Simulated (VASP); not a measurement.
# FeNi (P4/mmm) in VASP: single point with PBE

Aim: the single point of FeNi with PBE.

Everything below comes from runs of VASP 6.6.1. Logs are shortened: lines on timing, memory, paths and dates and some standing lists are left out, and cuts for length are marked.

## Step 1: Starting point

The structure is tetragonal, space group P4/mmm (No. 123). The conventional cell has a = 2.533 Å, b = 2.533 Å, c = 3.582 Å, α = 90.00°, β = 90.00°, γ = 90.00°. Fe (site symmetry 4/mmm) is surrounded by 8 Ni at 2.53 Å and 4 Fe at 2.53 Å. Around Ni (site symmetry 4/mmm) lie 8 Fe at 2.53 Å and 4 Ni at 2.53 Å.

## Step 2: Single point, PBE, collinear spin, typed start

Contents of INCAR:

```
PREC = Accurate ; ENCUT = 520
EDIFF = 1E-6 ; ISMEAR = 0
SIGMA = 0.05 ; LREAL = False
LASPH = True ; NELM = 150
ALGO = Normal ; ISIF = 2
LWAVE = False ; LCHARG = False
ISPIN = 2 ; MAGMOM = 2.5 0.8
LORBIT = 11 ; LMAXMIX = 4
GGA = PE ; NBANDS = 20
```

Contents of KPOINTS:

```
regular mesh
0
Gamma
  14 14 10
```

Contents of POSCAR:

```
FeNi
1.0
    2.5329988685      0.0000000000      0.0000000000
    0.0000000000      2.5329988685      0.0000000000
    0.0000000000      0.0000000000      3.5819983999
Fe Ni
1 1
Direct
    0.0000000000      0.0000000000      0.0000000000
    0.5000000000      0.5000000000      0.5000000000
```

Potentials or basis: VASP PAW PBE potentials, release 64 (Fe, Ni).

The run is started by

```
cat potpaw_PBE.64/Fe/POTCAR potpaw_PBE.64/Ni/POTCAR > POTCAR
mpirun -np 1 vasp_std > vasp.out
```

OUTCAR:

```text
PREC = Accurate
   ENCUT = 520
   EDIFF = 1E-6
   ISMEAR = 0
   LREAL = False
   LASPH = True
   NELM = 150
   ISIF = 2
   ISPIN = 2
   LORBIT = 11
   GGA = PE

 ion  position               nearest neighbor table
   1  0.000  0.000  0.000-   2 2.53   2 2.53   2 2.53   2 2.53   2 2.53   2 2.53   2 2.53   2 2.53

   2  0.500  0.500  0.500-   1 2.53   1 2.53   1 2.53   1 2.53   1 2.53   1 2.53   1 2.53   1 2.53

  LATTYP: Found a simple tetragonal cell.
 ALAT       =     2.5329988685
 C/A-ratio  =     1.4141334386

  Lattice vectors:

 A1 = (   2.5329988685,   0.0000000000,   0.0000000000)
 A2 = (   0.0000000000,   2.5329988685,   0.0000000000)
 A3 = (   0.0000000000,   0.0000000000,   3.5819983999)

Analysis of symmetry for initial positions (statically):
=====================================================================
 Subroutine PRICEL returns:
 Original cell was already a primitive cell.

 Routine SETGRP: Setting up the symmetry group for a
 simple tetragonal supercell.

 Subroutine GETGRP returns: Found 16 space group operations
 (whereof 16 operations were pure point group operations)
 out of a pool of 16 trial point group operations.

The static configuration has the point symmetry D_4h.

Analysis of symmetry for dynamics (positions and initial velocities):
=====================================================================
 Subroutine PRICEL returns:
 Original cell was already a primitive cell.

 Routine SETGRP: Setting up the symmetry group for a
 simple tetragonal supercell.

 Subroutine GETGRP returns: Found 16 space group operations
 (whereof 16 operations were pure point group operations)
 out of a pool of 16 trial point group operations.

The dynamic configuration has the point symmetry D_4h.

Analysis of structural, dynamic, and magnetic symmetry:
=====================================================================
 Subroutine PRICEL returns:
 Original cell was already a primitive cell.

 Routine SETGRP: Setting up the symmetry group for a
 simple tetragonal supercell.

 Subroutine GETGRP returns: Found 16 space group operations
 (whereof 16 operations were pure point group operations)
 out of a pool of 16 trial point group operations.

The overall configuration has the point symmetry D_4h.

 Subroutine INISYM returns: Found 16 space group operations
 (whereof 16 operations are pure point group operations),
 and found     1 'primitive' translations

----------------------------------------------------------------------------------------

                                     Primitive cell

  volume of cell :      22.9824

  direct lattice vectors                    reciprocal lattice vectors
     2.532998869  0.000000000  0.000000000     0.394788964  0.000000000  0.000000000
     0.000000000  2.532998869  0.000000000     0.000000000  0.394788964  0.000000000
     0.000000000  0.000000000  3.581998400     0.000000000  0.000000000  0.279173771

  length of vectors
     2.532998869  2.532998869  3.581998400     0.394788964  0.394788964  0.279173771

  position of ions in fractional coordinates (direct lattice)
     0.000000000  0.000000000  0.000000000
     0.500000000  0.500000000  0.500000000

  ion indices of the primitive-cell ions
   primitive index   ion index
                 1           1
                 2           2

----------------------------------------------------------------------------------------

 KPOINTS: regular mesh

Automatic generation of k-mesh.
 Grid dimensions read from file:
 generate k-points for:   14   14   10

 Generating k-lattice:

  Cartesian coordinates                     Fractional coordinates (reciprocal lattice)
     0.028199212  0.000000000  0.000000000     0.071428571  0.000000000  0.000000000
     0.000000000  0.028199212  0.000000000     0.000000000  0.071428571  0.000000000
     0.000000000  0.000000000  0.027917377     0.000000000  0.000000000  0.100000000

  Length of vectors
     0.028199212  0.028199212  0.027917377

  Shift w.r.t. Gamma in fractional coordinates (k-lattice)
     0.000000000  0.000000000  0.000000000

 Subroutine IBZKPT returns following result:
 ===========================================

 Found    216 irreducible k-points:

 Following reciprocal coordinates:
            Coordinates               Weight
  0.000000  0.000000  0.000000      1.000000
  0.071429  0.000000  0.000000      4.000000
  0.142857  0.000000  0.000000      4.000000
  0.214286  0.000000  0.000000      4.000000
  0.285714  0.000000  0.000000      4.000000
  0.357143  0.000000  0.000000      4.000000
[... 16 lines left out ...]
  0.285714  0.214286  0.000000      8.000000
  0.357143  0.214286  0.000000      8.000000
 [... further k-points ...]
   k-points           NKPTS =    216   k-points in BZ     NKDIM =    216   number of bands    NBANDS=     20
   number of dos      NEDOS =    301   number of ions     NIONS =      2
   total plane-waves  NPLWV =  11200
   dimension x,y,z NGX =    20 NGY =   20 NGZ =   28
   dimension x,y,z NGXF=    40 NGYF=   40 NGZF=   56
   ions per type =               1   1
   NGX,Y,Z   is equivalent  to a cutoff of  13.13, 13.13, 13.00 a.u.
   NGXF,Y,Z  is equivalent  to a cutoff of  26.25, 26.25, 25.99 a.u.
 SYSTEM =  unknown system
   PREC   = accura    normal or accurate (medium, high low for compatibility)
   ISTART =      0    job   : 0-new  1-cont  2-samecut
   ICHARG =      2    charge: 1-file 2-atom 10-const
   ISPIN  =      2    spin polarized calculation?
   LNONCOLLINEAR =      F non collinear calculations
   LSORBIT =      F    spin-orbit coupling
   LASPH  =      T    aspherical Exc in radial PAW
   ENCUT  =  520.0 eV  38.22 Ry    6.18 a.u.   4.71  4.71  6.66*2*pi/ulx,y,z
   NELM   =    150;   NELMIN=  2; NELMDL= -5     # of ELM steps
   EDIFF  = 0.1E-05   stopping-criterion for ELM
   LREAL  =      F    real-space projection
   EDIFFG = 0.1E-04   stopping-criterion for IOM
   NSW    =      0    number of steps for IOM
   IBRION =     -1    ionic relax: 0-MD 1-quasi-New 2-CG
   NFREE  =      0    steps in history (QN), initial steepest desc. (CG)
   ISIF   =      2    stress and relaxation
   ISYM   =      2    0-nonsym 1-usesym 2-fastsym
   POTIM  = 0.5000    time-step for ionic-motion
   TEBEG  =    0.0;   TEEND  =   0.0 temperature during run
   PSTRESS=    0.0 pullay stress
   NELECT =      18.0000    total number of electrons
   NUPDOWN=      -1.0000    fix difference up-down
   EMIN   =  10.00;   EMAX   =-10.00  energy-range for DOS
   EFERMI =   0.00;   METHOD = LEGACY
   ISMEAR =     0;   SIGMA  =   0.05  broadening in eV -4-tet -1-fermi 0-gaus
   EFERMI_NEDOS =   21; number of points for ismear=-14 and -15
   IALGO  =     38    algorithm
   IMIX   =      4    mixing-type and parameters
     AMIX     =   0.40;   BMIX     =  1.00
     AMIX_MAG =   1.60;   BMIX_MAG =  1.00
  volume/ion in A,a.u.               =      11.49        77.55
  Fermi-wavevector in a.u.,A,eV,Ry     =   1.509039  2.851671 30.983180  2.277199
  Thomas-Fermi vector in A             =   2.619414
   LORBIT       =     11    0 simple, 1 ext, 2 COOP (PROOUT), +10 PAW based schemes
   GGA     = PE    functional components
   LHFCALC =     F    Hartree Fock is set to
   AEXX    =    0.0000 exact exchange contribution
   IVDW    =     0    specifies the selected vdW correction
   LEPSILON=     F    determine dielectric tensor
   LRPA    =     F    only Hartree local field effects (RPA)
 spin polarized calculation
 Gauss-broadening in eV      SIGMA  =   0.05
  energy-cutoff  :      520.00
  volume of cell :       22.98
 maximum number of plane-waves:       637
 NGX is ok and might be reduce to    20
   NGX =  9   NGY =  9   NGZ = 13

 number of electron      17.9999995 magnetization       3.2573733

 Free energy of the ion-electron system (eV)
  ---------------------------------------------------
  ext. energy  EPLUGINS =         0.00000000
  ---------------------------------------------------
  free energy    TOTEN  =       -13.83977122 eV

  energy without entropy =      -13.83833000  energy(sigma->0) =      -13.83905061

 E-fermi :   7.3406     XC(G=0): -12.9873

 val. band max:        7.3368010880   @ k =   0.2857   0.2857   0.2000
 cond. band min:       7.3492230925   @ k =   0.2143   0.1429   0.5000
 fundamental gap:      0.0124220044
 Fermi energy:         7.3405610684

 spin component 1

 k-point     1 :       0.0000    0.0000    0.0000
  band No.  band energies     occupation
      1      -1.3482      1.00000
      2       2.3771      1.00000
      3       3.0293      1.00000
      4       4.8202      1.00000
      5       4.8202      1.00000
      6       4.8504      1.00000
[... 12 lines left out ...]
     19      33.8750      0.00000
     20      33.9286      0.00000
[... 507 lines left out ...]
 k-point    24 :       0.3571    0.2143    0.0000
  band No.  band energies     occupation
      1       2.1129      1.00000
      2       3.3423      1.00000
      3       3.6948      1.00000
      4       3.9258      1.00000
      5       4.4342      1.00000
      6       5.0508      1.00000
[... 12 lines left out ...]
     19      29.3199      0.00000
     20      32.8422      0.00000

 [... further k-points ...]

 spin component 2

 k-point     1 :       0.0000    0.0000    0.0000
  band No.  band energies     occupation
      1      -1.2737      1.00000
      2       3.5230      1.00000
      3       4.2027      1.00000
      4       6.0455      1.00000
      5       6.0455      1.00000
      6       6.4905      1.00000
[... 12 lines left out ...]
     19      34.1431      0.00000
     20      34.1522      0.00000
[... 507 lines left out ...]
 k-point    24 :       0.3571    0.2143    0.0000
  band No.  band energies     occupation
      1       2.4400      1.00000
      2       4.4563      1.00000
      3       4.8339      1.00000
      4       5.0876      1.00000
      5       5.4498      1.00000
      6       6.2357      1.00000
[... 12 lines left out ...]
     19      29.5892      0.00000
     20      33.2573      0.00000

 [... further k-points ...]

------------------------ aborting loop because EDIFF is reached ----------------------------------------

  FORCE on cell =-STRESS in cart. coord.  units (eV):
  Direction    XX          YY          ZZ          XY          YZ          ZX
  --------------------------------------------------------------------------------------
  -------------------------------------------------------------------------------------
  Total       -0.4736501     -0.4736501     -0.3375864     -0.0000000      0.0000000      0.0000000
  in kB      -33.0196790    -33.0196790    -23.5342398     -0.0000000      0.0000000      0.0000000
  external PRESSURE =     -29.8578659 kB  Pullay stress =       0.0000000 kB

 VOLUME and BASIS-vectors are now :
 -----------------------------------------------------------------------------
  energy-cutoff  :      520.00
  volume of cell :       22.98
      direct lattice vectors                 reciprocal lattice vectors
     2.532998869  0.000000000  0.000000000     0.394788964  0.000000000  0.000000000
     0.000000000  2.532998869  0.000000000     0.000000000  0.394788964  0.000000000
     0.000000000  0.000000000  3.581998400     0.000000000  0.000000000  0.279173771

 POSITION                                       TOTAL-FORCE (eV/Angst)
 -----------------------------------------------------------------------------------
      0.00000      0.00000      0.00000         0.000000      0.000000      0.000000
      1.26650      1.26650      1.79100         0.000000      0.000000      0.000000
 -----------------------------------------------------------------------------------
    total drift:                               -0.000000      0.000000      0.000000

  FREE ENERGIE OF THE ION-ELECTRON SYSTEM (eV)
  ---------------------------------------------------
  free  energy   TOTEN  =       -13.8397712207 eV

  energy  without entropy=      -13.8383300006  energy(sigma->0) =      -13.83905061

 total charge

# of ion       s       p       d       tot
------------------------------------------
    1        0.465   0.486   6.175   7.127
    2        0.506   0.512   8.307   9.325
--------------------------------------------------
tot          0.971   0.999  14.482  16.451

 magnetization (x)

# of ion       s       p       d       tot
------------------------------------------
    1        0.000  -0.023   2.678   2.655
    2       -0.029  -0.066   0.715   0.620
--------------------------------------------------
tot         -0.029  -0.089   3.392   3.275
```

Run time: 80 s. Hardware: 1 thread of Intel Xeon 6975P-C (Granite Rapids), shared host; peak memory 0.26 GiB.

Results:

```yaml
Free_energy: -13.8398 eV
Pressure: -3.0 GPa
Band_gap_on_the_k_mesh: none (metal or under the smearing width)
Net_moment: 3.26 μB per cell
Site_moments: Fe +2.65; Ni +0.62 μB
Valence_electrons_inside_the_program's_atomic_spheres: Fe 7.13; Ni 9.32
```

Stress tensor (GPa, compression positive):
```
-3.30  0.00  0.00
 0.00 -3.30  0.00
 0.00  0.00 -2.35
```
